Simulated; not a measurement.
Space group Pm-3m (No. 221). a = 4.606 Å, b = 4.606 Å, c = 4.606 Å, α = 90.00°, β = 90.00°, γ = 90.00°
```json
{"atom": "Na", "site": "3c", "symmetry": "4/mm.m", "x": "0.0000", "y": "0.5000", "z": "0.5000"}
{"atom": "Br", "site": "1a", "symmetry": "m-3m", "x": "0.0000", "y": "0.0000", "z": "0.0000"}
{"atom": "O", "site": "1b", "symmetry": "m-3m", "x": "0.5000", "y": "0.5000", "z": "0.5000"}
```

Equation of state of this Na$_{3}$BrO structure (not necessarily the ground state), with shape and atoms relaxed at each volume where symmetry leaves them free. The calculation used DFT PBE, scalar-relativistic, plane waves, PAW.

Cutoff 420 eV; k points 6×6×6 on the computed 5-atom cell (Γ-centred); Gaussian smearing, width 0.02 eV; no spin polarisation.

```csv
V (Å³/atom),E − E(largest V) (meV/atom),P (GPa),gap on mesh (eV)
17.202,18.80,5.33,2.29
17.788,2.46,3.65,2.17
18.375,-8.25,2.24,2.07
18.961,-14.18,1.03,1.97
19.548,-16.01,0.01,1.88
20.134,-14.42,-0.86,1.80
20.720,-9.88,-1.60,1.73
21.502,0.00,-2.42,1.63
```

Fit a third-order Birch–Murnaghan equation to E(V).

V0 = 19.55 Å³/atom, B0 = 31 GPa, B0' = 4.4.

Wall time of the runs with 5 atoms in the input, where recorded: PBE single point (7 runs), 3.7 to 6 s each; PBE cell relaxation, 28 s. They ran on one thread of Arm Neoverse N1. The times give a sense of scale, and aren't a controlled comparison. The hosts were shared, so the times are rough. The program was a development build.
